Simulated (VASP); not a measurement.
Input of a VASP 6.6.1 run:

Contents of INCAR:

```
ALGO = Fast
EDIFF = 1E-6
ENCUT = 520
GGA = PS
ISIF = 2
ISMEAR = 0
LASPH = T
LCHARG = F
LREAL = F
LWAVE = F
NBANDS = 18
NELM = 100
PREC = Accurate
SIGMA = 0.02
```

KPOINTS

```
k-points
0
Gamma
  6 6 4
```

File POSCAR:

```
LiBr
1.0
    4.0744610169      0.0000000000      0.0000000000
   -2.0372305085      3.5285867474      0.0000000000
    0.0000000000      0.0000000000      6.1859399951
Li Br
2 2
Direct
    0.6666666700      0.3333333300      0.8723931403
    0.3333333300      0.6666666700      0.3723931403
    0.6666666700      0.3333333300      0.5026048597
    0.3333333300      0.6666666700      1.0026048597
```

Potentials or basis: VASP PAW PBE potentials, release 64 (Li_sv, Br).

Command:

```bash
$ cat potpaw_PBE.64/Li_sv/POTCAR potpaw_PBE.64/Br/POTCAR > POTCAR
$ mpirun -np 1 vasp_std > vasp.out
```

(1) Estimate the largest force.

(2) Predict the band gap on the k mesh.

Results:

(1) 0.558 eV/Å.

(2) 5.06 eV, direct.

Caveat: the PAW data sets were made with another functional, which shifts forces and pressure a little.

Timing: the PBEsol single point behind this (4 atoms in its input) took 26 s of wall time on one MPI rank of Intel Xeon Platinum 8559C (Emerald Rapids). The host was shared, so the time is rough.
